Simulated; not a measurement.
Crystal: NbAl3.

```
Nb Al
1.0
    -1.91698    1.91698    4.29245
     1.91698   -1.91698    4.29245
     1.91698    1.91698   -4.29245
Nb Al
1 3
Direct
  0.00000 0.00000 0.00000
  0.25000 0.75000 0.50000
  0.75000 0.25000 0.50000
  0.50000 0.50000 0.00000
```

The cell comes from a database or a generator and needn't be the stable form of this composition.

| Property | Result |
| --- | --- |
| Program | unnamed code |
| Task | relaxation of cell and atoms |
| Functional | revPBE |
| Potentials or basis | built-in PAW |
| Cutoff | 420 eV (not typed: the program's choice for these potentials) |
| k mesh | 10 × 10 × 10 |
| Occupations | fermi-dirac, width 0.05 eV |
| Spin | no spin polarisation |

At the start: volume 15.77 Å³/atom.

Q: Where does the relaxation end?

A: It ends after 5 steps and the volume is 16.23 Å³/atom (+2.9 %); space group I4/mmm (No. 139, to 0.05 Å).

Step by step:
```tsv
step	energy change (eV)	largest force (eV/Å)	volume (Å³)
1	0.0000	0.0000	63.10
2	-0.0081	0.0000	66.26
3	-0.0200	0.0000	64.99
4	-0.0201	0.0000	64.92
5	-0.0209	0.0000	64.92
```

Final structure:
```
Nb Al
1.0
    -1.93479    1.93479    4.33557
     1.93479   -1.93479    4.33557
     1.93479    1.93479   -4.33557
Nb Al
1 3
Direct
  0.00000 0.00000 0.00000
  0.25000 0.75000 0.50000
  0.75000 0.25000 0.50000
  0.50000 0.50000 0.00000
```

Caveat: the plane-wave basis is chosen anew once the cell has moved, so the energies of steps on either side of that aren't comparable; the PAW data sets come from PBE, with cores solved anew for the run's functional, which leaves a small shift of forces and pressure.

Time and hardware: the revPBE cell relaxation behind this (4 atoms in its input) needed 9.7 s (wall time) on 2 threads of Intel Xeon Platinum 8488C (Sapphire Rapids), with a peak memory of 0.5 GiB. The command was `dft run input.yaml --threads 2 --pin off --max-ram 5632MiB --backend cpu --events-out ev --progress --plain --runs-dir out`. The host was shared with other jobs. The program was a development build.
